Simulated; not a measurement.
**CaAl2Si2H4O10: field gradients at two levels of theory**

Cell: a Materials Project structure (computed, not necessarily an observed phase), atoms as given.

Space group Cmcm (No. 63); a = 5.8993, b = 8.9013, c = 13.2660 Å.

```csv
site,Wyckoff,site symmetry,x,y,z
Ca,4c,m2m,0.5000,0.8358,0.2500
Al,8d,-1,0.2500,0.7500,0.5000
Si,8f,m..,0.5000,0.4820,0.3674
H11,8f,m..,0.5000,0.1626,0.3121
H15,8f,m..,0.5000,0.0350,0.4366
O19,4c,m2m,0.5000,0.5489,0.2500
O21,16h,1,0.2291,0.8815,0.3848
O29,8f,m..,0.5000,0.6395,0.4348
O33,8f,m..,0.5000,0.1434,0.4479
O37,4c,m2m,0.5000,0.1020,0.2500
```

One atom of each set is listed; the run and its k-mesh use a cell of 38 atoms with edges of 5.34, 5.34, 13.27 Å.

First run. All values are calculated (DFT, PBE, plane waves and PAW, scalar-relativistic, 420 eV cutoff, Γ-centred 5×5×2 k-points, Fermi–Dirac smearing 0.02 eV), not measured.

```
site  V_zz (10²¹ V/m²)     η
  Ca             -1.17  0.20
  Al              1.78  0.31
  Si              2.44  0.30
 H11              3.46  0.12
 H15              3.79  0.02
 O19              8.17  0.62
 O21              5.67  0.68
 O29             -5.98  0.97
 O33             11.24  0.61
 O37            -13.97  0.79
```

Second run. The same atoms and settings, except that the functional is r2SCAN and the cutoff is 500 eV.

Question: Given the first result, estimate the second.

Answer: 

```csv
site,V_zz,η,change of V_zz
Ca,-1.21,0.17,-0.04
Al,1.74,0.30,-0.04
Si,2.45,0.31,+0.01
H11,3.36,0.12,-0.10
H15,3.70,0.02,-0.09
O19,8.10,0.63,-0.07
O21,5.65,0.67,-0.02
O29,-6.02,0.94,-0.04
O33,11.64,0.61,+0.40
O37,-14.28,0.79,-0.31
```

The largest change of V_zz is on O33, from 11.24 to 11.64. In per cent, |V_zz| changes by +4 on Ca, -2 on Al, +1 on Si, -3 to -2 on H, -1 to +4 on O (all sites that start above 0.5).

The lattice is static: at room temperature water may turn and average the couplings of its hydrogen.
For the second run: At this cell the r2SCAN pressure is -6 GPa, so with r2SCAN the cell would shrink if it were relaxed. The entry's cell may itself be off. The largest force is 0.5 eV/Å, so the atoms aren't at the calculated equilibrium and relaxing them would move these values. With these PAW files V_zz is typically within 2 to 3 % of all-electron values, but misses above 10 % occur on Al.

Of two timed runs behind this (inputs of 38 atoms), the shorter took 56 s of wall time and the longer 1.7 min, on one thread of Intel Xeon 6975P-C (Granite Rapids). Launch command: `dft run input.yaml --threads 1 --pin off --max-ram 2560MiB --backend cpu --events-out ev --progress --plain --runs-dir out`. The hosts were shared with other jobs. The program was a development build.
